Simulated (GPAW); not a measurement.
Runs of GPAW 26.7.0 on Li2S. Symmetry: Fm-3m, No. 225, cubic system. The conventional cell has a = 5.689 Å, b = 5.689 Å, c = 5.689 Å, α = 90.00°, β = 90.00°, γ = 90.00°. Around S (site symmetry m-3m) lie 8 Li at 2.46 Å. Li (site symmetry -43m) has 4 S at 2.46 Å as nearest neighbours. 

| level | cell | target pressure | gap on the mesh (eV) | pressure (GPa) | relaxed volume (Å³/atom) |
| --- | --- | --- | --- | --- | --- |
| PBEsol+D3(BJ) | relaxed | - | 3.15 | 0.0 | 14.29 |
| PBEsol+D4 | relaxed | - | 3.19 | 0.0 | (c) |
| PBEsol+D3(BJ)+ATM | relaxed | - | 3.16 | 0.2 | 14.36 |
| PBEsol | relaxed to 10 GPa | 10 GPa | 3.03 | 9.8 | - |
| PBEsol | relaxed | - | 3.20 | 0.0 | 15.13 |
| PBEsol | relaxed to 2 GPa | 2 GPa | 3.16 | 2.1 | - |
| PBEsol | relaxed to 20 GPa | 20 GPa | 2.86 | 20.0 | - |
| PBEsol | relaxed to 30 GPa | 30 GPa | (b) | 29.8 | - |
| PBEsol+D3 | relaxed | - | 3.17 | 0.1 | (a) |
| PBEsol | relaxed to 5 GPa | 5 GPa | 3.11 | 4.9 | - |

Alike in all rows: task relaxation of cell and atoms; potentials or basis PAW data sets generated in the run's folder for this functional, pw; no spin polarisation; k mesh 8 × 8 × 8; cutoff (eV) 800; smearing fermi-dirac 0.05 eV.

**Question.** Estimate the missing entries.

**Answer.** (a) 14.47; (b) 2.70; (c) 14.88.

Caveats: the real-space grid changes only in steps as the cell moves; the volume moved by over 15 % at a fixed basis, so the end points are rough (some runs).

A k mesh can miss the band edges.

Timing: 10 timed runs behind this (inputs of 3 atoms) took 41 to 79 s of wall time each (median 53 s), on one thread of Arm Neoverse V2. Among them: PBEsol+D3 cell relaxation, 41 s; PBEsol+D3(BJ) cell relaxation, 54 s; PBEsol cell relaxation (6 runs), 42 to 62 s each; PBEsol+D4 cell relaxation, 79 s. Each time covers all that its run computed. The hosts were shared with other jobs.
